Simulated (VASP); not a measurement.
Set up this calculation in VASP 6.6.1, as the native input.

| Item | Value |
| --- | --- |
| Task | single point |
| Functional | PBEsol |
| Potentials or basis | VASP PAW PBE potentials, release 64 (Sn_d, S) |
| Cutoff | 520 eV |
| k mesh | 6 × 6 × 6 |
| Occupations | gaussian, width 0.1 eV |
| Spin | no spin polarisation |
| Dipole correction | no |
| Further INCAR settings | ALGO = Normal; EDIFF = 1e-07; NBANDS = 17 |

The structure of SnS lies in POSCAR:

```
SnS
1.0
    0.0000000000      2.9000000000      2.9000000000
    2.9000000000      0.0000000000      2.9000000000
    2.9000000000      2.9000000000      0.0000000000
Sn S
1 1
Direct
    0.5000000000      0.5000000000      0.5000000000
    0.0000000000      0.0000000000      0.0000000000
```

Measurements of this composition are mostly on another form, of space group No. 62.

One way to write it, as run:

INCAR

```
ALGO = Normal
EDIFF = 1E-7
ENCUT = 520
GGA = PS
ISIF = 2
ISMEAR = 0
LASPH = True
LCHARG = True
LELF = True
LREAL = False
LVHAR = True
LWAVE = False
NBANDS = 17
NELM = 100
PREC = Accurate
SIGMA = 0.1
```

KPOINTS

```
k-points
0
Gamma
  6 6 6
```

Potentials or basis: VASP PAW PBE potentials, release 64 (Sn_d, S).

Run with:

```bash
$ cat potpaw_PBE.64/Sn_d/POTCAR potpaw_PBE.64/S/POTCAR > POTCAR
$ mpirun -np 1 vasp_std > vasp.out
```

Results of the run:

| Property | Result |
| --- | --- |
| Pressure | -2.2 GPa |
| Band gap on the k mesh | 0.71 eV, direct |

Caveat: the PAW data sets were made with another functional, which shifts forces and pressure a little; spin-orbit coupling is left out, which moves the levels of the heavy elements.

Wall time 23 s on 1 thread of AMD EPYC 7R13 Processor (Zen 3), with other jobs on the host, peak memory 0.14 GiB.
